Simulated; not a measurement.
GeS (Cmcm), axial (c/a) deformation path

All numbers below come from DFT PBEsol, scalar-relativistic, plane waves, PAW. Cutoff 420 eV, Γ-centred 10×10×10 k-points, Gaussian smearing of 0.05 eV. No spin polarisation. Energies are free energies at this smearing, counted from the undisturbed cell; pressure is positive in compression.

Zero of the scan (as given, not relaxed at this level; it stands at -1.8 GPa; this form isn't the usual structure):

```
CELL_PARAMETERS angstrom
1.93412 -5.52900 0.00000
1.93412 5.52900 0.00000
0.00000 0.00000 3.86175
ATOMIC_POSITIONS crystal
Ge 0.86170 0.13830 0.25000
Ge 0.13830 0.86170 0.75000
S 0.64910 0.35090 0.25000
S 0.35090 0.64910 0.75000
```

The cell holds layers and no dispersion correction was added, so their binding is poorly described.

At fixed volume and fractional coordinates, lengths along (0.000, 0.000, 1.000) are scaled against those across it; ρ is that ratio over its starting value.

| ρ | ΔE (meV/atom) | pressure (GPa) | gap on the mesh (eV) |
| --- | --- | --- | --- |
| 0.850 | 75.9 | -2.3 | 0.00 |
| 0.920 | ? | ? | 0.00 |
| 1.000 | 0.0 | -1.8 | 0.56 |
| 1.100 | 36.4 | -1.1 | 0.60 |
| 1.200 | 119.8 | 0.2 | 0.17 |

Where the gap reads zero the k-mesh, chosen for the insulator, is on the coarse side.

(1) Give the withheld values.

Answers

(1) ΔE (meV/atom) at ρ = 0.920: 18.8; pressure (GPa) at ρ = 0.920: -2.1.

Cost: 5 of the runs behind this (PBEsol single point; inputs of 4 atoms) took 10 to 13 s of wall time each (median 10 s), on one thread (processor not recorded). The program was a development build.
